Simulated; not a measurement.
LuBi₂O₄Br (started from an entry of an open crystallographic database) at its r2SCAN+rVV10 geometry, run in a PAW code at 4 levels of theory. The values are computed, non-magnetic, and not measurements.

The PBE+SOC input:
```yaml
crystal:
  lattice:
    - [3.8357398374, 0.0, 0.0]
    - [0.0, 3.8357398374, 0.0]
    - [0.0, 0.0, 9.1227394494]
  atoms:
    - { symbol: Lu, position: [0.0, 0.0, 0.0] }
    - { symbol: Bi, position: [0.5, 0.5, 0.7308692448] }
    - { symbol: Bi, position: [0.5, 0.5, 0.2691307552] }
    - { symbol: Br, position: [0.0, 0.0, 0.5] }
    - { symbol: O, position: [0.5, 0.0, 0.8533731417] }
    - { symbol: O, position: [0.0, 0.5, 0.8533731417] }
    - { symbol: O, position: [0.5, 0.0, 0.1466268583] }
    - { symbol: O, position: [0.0, 0.5, 0.1466268583] }
kpoints:
  mp_grid: { grid: [6, 6, 4] }
  band_path:
    path:
      - [0.0, 0.0, 0.0]
      - [0.0, 0.5, 0.0]
      - [0.5, 0.5, 0.0]
      - [0.0, 0.0, 0.5]
      - [0.0, 0.5, 0.5]
      - [0.5, 0.5, 0.5]
    npoints: 1
hamiltonian:
  xc: pbe
scf:
  occupations: { method: fixed }
  n_extra_bands: 12
magnetization:
  noncollinear: true
  spin_orbit: true
output:
  forces: true
  stress: true
  eigenvalues: true
```

Main results, then, where recorded, the levels near the gap in eV from the Fermi energy (columns number the bands from 0), one row a point of the path (Γ, X, M, Z, R, A):
```
Crystal: 8 atoms, lattice volume = 134.222 Å³
Symmetry: 16 space group operations + 16 with time reversal
Magnetic group: BNS 123.340 (UNI 1000)
```
```
Basis set: ecut = 420 eV, 2631 PW (Γ)
k-points: 30 of 144
SCF 1 converged in 11 iterations: F = -44684.429128 eV  dr2 = 4.01e-8
Free energy (F): -44684.429128 eV
Fermi energy:    9.929867 eV
--- Forces (eV/Å), atoms counted from 1 ---
  atom   1  Lu      0.00000      0.00000      0.00000
  atom   2  Bi      0.00000      0.00000    -0.66805
  atom   3  Bi      0.00000      0.00000      0.66805
  atom   4  Br      0.00000      0.00000      0.00000
  atom   5  O       0.00000      0.00000      0.19436
  atom   6  O       0.00000      0.00000      0.19436
  atom   7  O       0.00000      0.00000    -0.19436
  atom   8  O       0.00000      0.00000    -0.19436
--- Stress (GPa, compression-positive) ---
        5.256186       0.000000       0.000000
        0.000000       5.256186       0.000000
        0.000000       0.000000       4.901818
  P = ⅓ Tr σ = 5.1381 GPa (51.381 kbar)
```
```tsv
band_76	band_77	band_78	band_79	band_80	band_81	band_82	band_83	band_84	band_85	band_86	band_87	band_88	band_89	band_90	band_91
-1.050	-1.050	-0.870	-0.870	-0.787	-0.787	-0.749	-0.749	-0.308	-0.308	1.222	1.222	3.177	3.177	4.769	4.769
-1.338	-1.338	-1.071	-1.071	-0.868	-0.868	-0.652	-0.652	-0.287	-0.287	2.756	2.756	4.349	4.349	4.740	4.740
-1.512	-1.512	-1.148	-1.148	-1.066	-1.066	-0.909	-0.909	-0.054	-0.054	2.922	2.922	3.978	3.978	4.136	4.136
-1.030	-1.030	-0.873	-0.873	-0.789	-0.789	-0.755	-0.755	-0.604	-0.604	1.671	1.671	2.782	2.782	4.801	4.801
-1.372	-1.372	-1.317	-1.317	-1.067	-1.067	-0.906	-0.906	0.000	0.000	3.492	3.492	3.947	3.947	4.895	4.895
-1.586	-1.586	-1.148	-1.148	-1.065	-1.065	-0.909	-0.909	-0.054	-0.054	2.816	2.816	3.761	3.761	4.108	4.108
```

With PBE+SOC the valence top lies at R and the conduction bottom at Γ, 1.22 eV higher; the smallest vertical gap, at Γ, is 1.53 eV.

r2SCAN. Against the first input these blocks differ (the band path and keys that only write files left aside):
```yaml
hamiltonian:
  xc: r2scan
scf:
  occupations: { method: fixed }
  n_extra_bands: 6
```
(magnetization left out)

```
Basis set: ecut = 500 eV, 3369 PW (Γ)
k-points: 30 of 144
SCF 1 converged in 8 iterations: F = -44639.788144 eV  dr2 = 1.28e-8
Free energy (F): -44639.788144 eV
Fermi energy:    9.666501 eV
--- Forces (eV/Å), atoms counted from 1 ---
  atom   1  Lu      0.00000      0.00000      0.00000
  atom   2  Bi      0.00000      0.00000      0.01228
  atom   3  Bi      0.00000      0.00000    -0.01228
  atom   4  Br      0.00000      0.00000      0.00000
  atom   5  O       0.00000      0.00000    -0.01821
  atom   6  O       0.00000      0.00000    -0.01821
  atom   7  O       0.00000      0.00000      0.01821
  atom   8  O       0.00000      0.00000      0.01821
--- Stress (GPa, compression-positive) ---
        1.359220       0.000000       0.000000
        0.000000       1.359220       0.000000
        0.000000       0.000000       1.414670
  P = ⅓ Tr σ = 1.3777 GPa (13.777 kbar)
```
```tsv
band_38	band_39	band_40	band_41	band_42	band_43	band_44	band_45
-1.357	-0.878	-0.878	-0.805	-0.301	1.848	4.267	5.850
-1.509	-1.207	-1.055	-0.610	-0.330	3.478	5.532	5.564
-1.806	-1.156	-1.053	-0.888	-0.080	4.041	4.041	4.382
-1.303	-0.877	-0.877	-0.810	-0.602	2.387	3.594	5.880
-1.526	-1.509	-1.164	-1.074	0.000	4.247	5.269	5.578
-1.941	-1.156	-1.053	-0.888	-0.080	3.794	3.794	5.532
```

r2SCAN gives an indirect gap of 1.85 eV, from R to Γ; the least direct gap is 2.15 eV at Γ. The mean pressure is +1.38 GPa (compression positive), so r2SCAN would enlarge the cell's volume.

Task: Another run on the same cell gave
```
Basis set: ecut = 420 eV, 2631 PW (Γ)
k-points: 12 of 32
SCF 1 stopped early in 3 iterations: F = -44584.011014 eV  dr2 = 1.70e-4
SCF 2 stopped early in 8 iterations: F = -44592.320711 eV  dr2 = 5.98e-6
hybrid outer 1: dexx = +4.165e-2 eV, tail = 5.92e-4 eV
SCF 3 converged in 5 iterations: F = -44592.319298 eV  dr2 = 1.17e-9
hybrid outer 2: dexx = +3.728e-6 eV, tail = 1.47e-7 eV, Δε = 6.94e-3 eV, ΔF = 1.69e-2 eV/Å
SCF 4 converged in 2 iterations: F = -44592.319297 eV  dr2 = 7.24e-10
hybrid outer 3: dexx = +2.961e-9 eV, tail = 1.78e-9 eV, Δε = 9.17e-5 eV, ΔF = 2.95e-4 eV/Å
Free energy (F): -44592.319297 eV
Fermi energy:    9.268694 eV
--- Forces (eV/Å), atoms counted from 1 ---
  atom   1  Lu      0.00000      0.00000      0.00000
  atom   2  Bi      0.00000      0.00000      0.29595
  atom   3  Bi      0.00000      0.00000    -0.29595
  atom   4  Br      0.00000      0.00000      0.00000
  atom   5  O       0.00000      0.00000    -0.21554
  atom   6  O       0.00000      0.00000    -0.21554
  atom   7  O       0.00000      0.00000      0.21554
  atom   8  O       0.00000      0.00000      0.21554
--- Stress (GPa, compression-positive) ---
        0.703786       0.000000       0.000000
        0.000000       0.703786       0.000000
        0.000000       0.000000       1.139119
  P = ⅓ Tr σ = 0.8489 GPa (8.489 kbar)
```
```tsv
band_38	band_39	band_40	band_41	band_42	band_43	band_44	band_45
-1.444	-1.356	-1.356	-1.274	-0.466	2.325	4.872	6.501
-2.140	-1.533	-1.121	-0.748	-0.359	3.978	6.248	6.259
-1.954	-1.565	-1.246	-1.076	-0.609	4.586	4.586	5.009
-1.411	-1.356	-1.356	-1.280	-0.876	2.862	4.193	6.522
-2.203	-2.120	-1.435	-1.131	0.000	4.737	5.925	6.303
-2.043	-1.565	-1.246	-1.076	-0.609	4.321	4.321	6.138
```
Which level of theory and mesh gave it?

Result: It is HSE06, judged by the exchange loop and the size of the gap (a near hybrid could fit too), on 4×4×2; the blocks that differ from the first input, but for the band path:
```yaml
kpoints:
  mp_grid: { grid: [4, 4, 2] }
hamiltonian:
  xc: hse06
scf:
  occupations: { method: fixed }
  n_extra_bands: 6
```
(magnetization left out)
With HSE06 the valence top lies at R and the conduction bottom at Γ, 2.33 eV higher; the smallest vertical gap, at Γ, is 2.79 eV. With the atoms held, the mean pressure is +0.8 GPa (compression positive). The stress of a hybrid is loosely converged here.

Task: In the first input these blocks are replaced (the band path and keys that only write files left aside):
```yaml
kpoints:
  mp_grid: { grid: [4, 4, 2] }
hamiltonian:
  xc: pbe0
scf:
  occupations: { method: fixed }
  n_extra_bands: 6
```
(magnetization left out)
What comes out?

Result:
```
Basis set: ecut = 420 eV, 2631 PW (Γ)
k-points: 12 of 32
SCF 1 stopped early in 3 iterations: F = -44584.010365 eV  dr2 = 1.60e-4
Exchange kernel: α = 0.2500, full range, Wigner–Seitz truncation, v(0) = 9026.0478 eV·Å³, q-mesh 4×4×2
SCF 2 stopped early in 7 iterations: F = -44584.186247 eV  dr2 = 1.88e-5
hybrid outer 1: dexx = +5.595e-2 eV, tail = 6.74e-4 eV
SCF 3 converged in 6 iterations: F = -44584.184971 eV  dr2 = 5.14e-10
hybrid outer 2: dexx = +4.290e-6 eV, tail = 2.44e-7 eV, Δε = 7.93e-3 eV, ΔF = 2.36e-2 eV/Å
SCF 4 converged in 2 iterations: F = -44584.184971 eV  dr2 = 8.22e-10
hybrid outer 3: dexx = +3.380e-9 eV, tail = 1.93e-9 eV, Δε = 8.05e-5 eV, ΔF = 1.27e-4 eV/Å
Free energy (F): -44584.184971 eV
Fermi energy:    8.912764 eV
--- Forces (eV/Å), atoms counted from 1 ---
  atom   1  Lu      0.00000      0.00000      0.00000
  atom   2  Bi      0.00000      0.00000      0.29873
  atom   3  Bi      0.00000      0.00000    -0.29873
  atom   4  Br      0.00000      0.00000      0.00000
  atom   5  O       0.00000      0.00000    -0.21985
  atom   6  O       0.00000      0.00000    -0.21985
  atom   7  O       0.00000      0.00000      0.21985
  atom   8  O       0.00000      0.00000      0.21985
--- Stress (GPa, compression-positive) ---
        0.674395       0.000000       0.000000
        0.000000       0.674395       0.000000
        0.000000       0.000000       1.093328
  P = ⅓ Tr σ = 0.8140 GPa (8.140 kbar)
```
```tsv
band_38	band_39	band_40	band_41	band_42	band_43	band_44	band_45
-1.468	-1.388	-1.388	-1.306	-0.475	2.998	5.588	7.222
-2.183	-1.553	-1.138	-0.770	-0.358	4.668	6.965	6.991
-1.982	-1.608	-1.275	-1.107	-0.639	5.293	5.293	5.708
-1.431	-1.389	-1.389	-1.311	-0.908	3.547	4.895	7.245
-2.236	-2.163	-1.458	-1.149	0.000	5.437	6.653	7.031
-2.072	-1.609	-1.276	-1.106	-0.638	5.023	5.023	6.856
```
PBE0 gives an indirect gap of 3.00 eV, from R to Γ; the least direct gap is 3.47 eV at Γ. With the atoms held, the mean pressure is +0.8 GPa (compression positive). (The program warns that its thresholds are loose for a hybrid's stress.)

The hybrids run on coarser meshes, which limits their stresses and small splittings of levels.

Totals of different functionals, or with and without spin-orbit coupling, can't be compared.

Only the levels marked +SOC include spin-orbit coupling.

The meshes of the hybrids are coarse, so their gaps aren't converged to the digits shown.

Run times: 7 timed runs behind this (inputs of 8 atoms) took 10 to 74 s of wall time each (median 25 s), on 2 threads of AMD EPYC 7R13 (Zen 3), plus one NVIDIA H100 GPU for 3 of the runs. Of these: PBE band structure, 10 s on 2 threads; r2SCAN single point, 12 s on 2 threads; HSE06 single point, 70 s on one NVIDIA H100 GPU, with 2 threads; r2SCAN+rVV10 relaxation, 71 s on 2 threads; PBE0 single point, 74 s on one NVIDIA H100 GPU, with 2 threads. The times give a sense of scale, and aren't a controlled comparison. The hosts were shared, so the times are rough. The program was a development build.
